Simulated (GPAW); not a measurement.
FePbO3:

```
Pb Fe O
1.0
     3.94754    0.00000    0.00000
     0.00000    3.94754    0.00000
     0.00000    0.00000    3.94754
Pb Fe O
1 1 3
Direct
  0.00000 0.00000 0.00000
  0.50000 0.50000 0.50000
  0.00000 0.50000 0.50000
  0.50000 0.00000 0.50000
  0.50000 0.50000 0.00000
```

Measurements of this composition are mostly on another form, of space group No. 63.

| Property | Result |
| --- | --- |
| Program | GPAW 26.7.0 |
| Task | relaxation of cell and atoms |
| Functional | PBEsol |
| Potentials or basis | PAW data sets generated in the run's folder for this functional |
| Cutoff | 800 eV |
| Basis | pw |
| k mesh | 5 × 5 × 5 |
| Occupations | fermi-dirac, width 0.05 eV |
| Spin | collinear spin, ferromagnetic start |
| Starting moments | [0.0, 3.0, 0.0, 0.0, 0.0] μB |

At the start: pressure -12.1 GPa; volume 12.30 Å³/atom.

Q: Where does the relaxation end?

A: Over 5 steps the energy falls by 42.8 meV/atom and the volume is 11.15 Å³/atom (-9.3 %); space group Pm-3m (No. 221, to 0.05 Å); moment 3.06 μB per cell.

The path:
```tsv
step	energy change (eV)	largest force (eV/Å)	pressure (GPa)	volume (Å³)
1	0.0000	0.0000	-12.07	61.51
2	-0.0342	0.0000	-11.09	61.03
3	-0.2126	0.0000	-1.42	56.23
4	-0.2135	0.0000	0.50	55.61
5	-0.2138	0.0000	-0.01	55.77
```

Final structure:
```
Pb Fe O
1.0
     3.82065    0.00000    0.00000
     0.00000    3.82065    0.00000
     0.00000    0.00000    3.82065
Pb Fe O
1 1 3
Direct
  0.00000 0.00000 0.00000
  0.50000 0.50000 0.50000
  0.00000 0.50000 0.50000
  0.50000 0.00000 0.50000
  0.50000 0.50000 0.00000
```

Caveat: each step starts from the last one's moments, so a moment once lost doesn't come back; the real-space grid changes only in steps as the cell moves; a cell with one magnetic atom can't hold antiferromagnetic order, which such compounds often take.

Timing: the PBEsol cell relaxation behind this (5 atoms in its input) took 4.1 min of wall time on one thread of Arm Neoverse V1. The host was shared with other jobs.
